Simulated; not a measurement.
# CuTe: tests of the settings

An exercise on one series of results from a longer session: the logs are not shown, and one member is left open.

Program: an electronic-structure code. Level of theory: DFT PBEsol, scalar-relativistic, plane waves, PAW. These are calculated values, not measurements.

1 further run of the same task is left out (it didn't finish).

**The system as given**

Symmetry: Pmmn, No. 59, orthorhombic system. Conventional cell: a = 3.100 Å, b = 4.020 Å, c = 6.860 Å, α = 90.00°, β = 90.00°, γ = 90.00°. Cu (site symmetry mm2) has 4 Te at 2.54 to 2.73 Å and 4 Cu at 2.63 Å as nearest neighbours. Around Te (site symmetry mm2) lie 4 Cu at 2.54 to 2.73 Å.

Coordinates:

```cif
data_structure
_symmetry_space_group_name_H-M 'P 1'
_symmetry_Int_Tables_number 1
_cell_length_a 3.1000
_cell_length_b 4.0200
_cell_length_c 6.8600
_cell_angle_alpha 90.000
_cell_angle_beta 90.000
_cell_angle_gamma 90.000
_cell_volume 85.49
loop_
_atom_site_label
_atom_site_type_symbol
_atom_site_fract_x
_atom_site_fract_y
_atom_site_fract_z
_atom_site_occupancy
Cu1 Cu 0.00000 0.50000 0.44900 1
Cu2 Cu 0.50000 0.00000 0.55100 1
Te1 Te 0.00000 0.00000 0.22300 1
Te2 Te 0.50000 0.50000 0.77700 1
```

Source of the structure: the Crystallography Open Database. It is taken as it stands there.

The first run:

input.yaml

```yaml
crystal:
  lattice:
    - [3.1, 0.0, 0.0]
    - [0.0, 4.02, 0.0]
    - [0.0, 0.0, 6.86]
  atoms:
    - { symbol: Cu, position: [0.0, 0.5, 0.449] }
    - { symbol: Cu, position: [0.5, 0.0, 0.551] }
    - { symbol: Te, position: [0.0, 0.0, 0.223] }
    - { symbol: Te, position: [0.5, 0.5, 0.777] }
basis:
  ecutwfc: 420
kpoints:
  mp_grid: { grid: [6, 4, 4] }
hamiltonian:
  xc: pbesol
scf:
  occupations: { method: gaussian, width: 0.1 }
output:
  forces: true
  stress: true
  eigenvalues: true
```

Among the steps run: A first look at the start; The base run; Plane-wave cutoff set to 250 eV; Plane-wave cutoff: 300 eV; Plane-wave cutoff: 350 eV; Plane-wave cutoff: 500 eV.

One table of the session follows, with a row left open; its other results are not shown here.

```
cutoff (eV)  ΔE (meV/atom)  pressure (GPa)  largest change of a force component (eV/Å)
        250           1641            2.51                                       0.192
        300            165            1.87                                       0.052
        350           9.48            1.53                                       0.006
        420              ?               ?                                           ?
        500           0.00            1.48                                       0.000
```

Q: Estimate the row for cutoff (eV) = 420 from the others.

Worked estimate for «ΔE (meV/atom)». A straight line through the neighbours (350, 9.48) and (500, 0.00) gives 9.48 + (0.00 − 9.48) × (420 − 350) / (500 − 350) = 5.06; a parabola fitted to 3 rows on both sides gives -80.27.

As computed: ΔE (meV/atom): 1.73; pressure (GPa): 1.48; largest change of a force component (eV/Å): 0.001. In «ΔE (meV/atom)» the line misses by +3.33 and the parabola by -82.00. Between these rows the values bend or scatter more than so simple an estimate can follow.

Limits of these values: The energy still moves by 1.73 meV/atom between the last two values of the plane-wave cutoff, so 1 meV/atom is not shown to be reached. Warnings in the runs' records: cutoff below recommended.

Timing: 7 of the runs behind this (PBEsol single point; inputs of 4 atoms) took 3.7 to 16 s of wall time each (median 8.5 s), on 2 threads (processor not recorded). The program was a development build.
